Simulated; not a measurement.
Computed with DFT PBE+D3(BJ), scalar-relativistic, plane waves, PAW. All cells share a 420 eV cutoff and Γ-centred k meshes spaced at most about 0.3 Å⁻¹ (2π included). No spin polarisation.

Each guess is relaxed in cell and atoms at zero pressure, on a coarse mesh first where it starts far from rest and then on a converged one. The steps can't lower the symmetry of the start, but it can rise. Energies are static (0 K, no zero-point motion).

This guess for SiO₂ isn't its lowest structure:

```xyz
3
Lattice="1.3156 0.7596 4.5520 -1.3156 0.7596 4.5520 0.0000 -1.5191 4.5520" Properties=species:S:1:pos:R:3 pbc="T T T"
Si    0.0000    0.0000    6.8280
O     0.0000    0.0000   10.2962
O     0.0000    0.0000    3.3598
```

Q: What does it relax into?

A: R-3m at 9.1 Å³/atom → R-3m (cadmium chloride type) at 9.5 Å³/atom. Conventional cell: a = 2.687 Å, c = 13.714 Å. Around Si lie 6 O at 1.80 Å; O is surrounded by 3 Si at 1.80 Å.

```
Si O
1.0
     1.34367    0.77577    4.57138
    -1.34367    0.77577    4.57138
     0.00000   -1.55154    4.57138
Si O
1 2
Cartesian
  0.0000 0.0000 6.8571
  0.0000 0.0000 10.5136
  0.0000 0.0000 3.2005
```

Q: Compare it with the lowest SiO₂ structure at this level.

A: It lies 270 meV/atom above the lowest of the 10 forms computed, a structure that the Crystallography Open Database (COD) lists. Space group P3_221 (No. 154), trigonal, a = 4.915 Å, c = 5.422 Å. Si is surrounded by 4 O at 1.62–1.63 Å; around O lie 2 Si at 1.62–1.63 Å. That form has 12.6 Å³/atom and a gap of 5.83 eV on its mesh; the guess's end has 6.17 eV. Counting O atoms around Si (those within 1.25 times the shortest such distance or 1.15 times the sum of covalent radii), the guess's end has Si 6 and the lowest form has Si 4. Shaken at random and relaxed again, the guess's end came back.

Kohn–Sham gaps at this level usually fall short of measured ones. Some structure types and database cells were kept out of the candidates from the start, so a known form may be missing.
